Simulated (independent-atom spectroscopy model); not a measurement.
## NdNiO₂: X-ray fluorescence

Material: NdNiO₂, density 7.735 g/cm³ (from a cell in the Crystallography Open Database). Simulated primary fluorescence of a thick homogeneous sample (Sherman equation, xraylib cascade cross sections); no secondary enhancement or detector response. Only a fixed set of main lines is modelled (Kα, Kβ; from Sc Lℓ, Lη, Lα, Lβ1-4,6,15, Lγ1-3; from Gd Mα and Mβ, which are rough), and Siegbahn partners within 80 eV are merged at their weighted mean. Lines under 1 keV or 0.3 % are left out.

Conditions: 59.54 keV photons, incidence 90°, take-off 30° from the surface.

```
energy (keV)  assignment  relative intensity  depth (μm)
       5.228    Nd Lα1,2                0.60         3.0
       5.722      Nd Lβ1                0.40         3.8
      36.847      Nd Kα2                53.7          69
      37.361      Nd Kα1               100.0          71
      42.166      Nd Kβ3                12.4          85
      42.272      Nd Kβ1                24.1          86
      43.338      Nd Kβ2                 8.4          89
```

The depth is the 1/e sampling depth of each line in this geometry.

No peak is listed for Ni, O: its lines are not excited, lie outside the range or fall under the cut.
